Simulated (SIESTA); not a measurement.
# MgSe in SIESTA: the effect of target pressure

Crystal: MgSe.

```xyz
2
Lattice="0.0000 2.7255 2.7255 2.7255 0.0000 2.7255 2.7255 2.7255 0.0000" Properties=species:S:1:pos:R:3 pbc="T T T"
Se    2.7255    2.7255    2.7255
Mg    0.0000    0.0000    0.0000
```

Alike in all runs:

| Property | Result |
| --- | --- |
| Program | SIESTA 5.4.2 |
| Task | relaxation of cell and atoms |
| Functional | PBE |
| Potentials or basis | PseudoDojo 0.4 standard (PBE files) |
| Basis | DZP (energy shift 0.003 Ry; two zetas on semicore shells) |
| Grid cutoff | 800 Ry |
| Energy shift | 0.003 Ry |
| k mesh | 8 × 8 × 8 |
| Occupations | fermi-dirac, width 0.05 eV |
| Spin | no spin polarisation |

Each run relaxes the cell or the atoms first.

```csv
target pressure,target pressure,relaxed volume (Å³/atom),gap on the mesh (eV)
0 GPa,-,?,?
2 GPa,2 GPa,20.84,1.87
5 GPa,5 GPa,20.01,1.93
10 GPa,10 GPa,18.91,2.02
20 GPa,20 GPa,17.29,2.15
30 GPa,30 GPa,16.18,2.24
```

Question: What does the run with target pressure 0 GPa give?

Answer: Relaxed volume 21.51 Å³/atom; gap on the mesh 1.83 eV.

Worked out: In Murnaghan's law V^(-B') rises as a straight line in P. The other rows fit best with B' = 3.5, V0 = 21.49 Å³/atom and B0 = 62 GPa, which gives 21.49 Å³/atom at 0 GPa, against the run's 21.51. A parabola through the other rows of the gap on the mesh, of slope 0.0212 eV per GPa there, extrapolates to 1.83 eV, against the run's 1.83.

Caveats: the basis of atomic orbitals isn't converged, which shifts pressures, moduli and gaps; the volume moved by over 15 % (some runs).

A k mesh can miss the band edges.

Cost: 6 timed runs behind this (PBE cell relaxation; inputs of 2 atoms) took 41 s to 2.6 min of wall time each (median 59 s), on one thread of AMD EPYC 9R45 (Zen 5). Launch command of the longest: `siesta < MgSe.fdf > MgSe.out 2>&1`. The hosts were shared with other jobs.
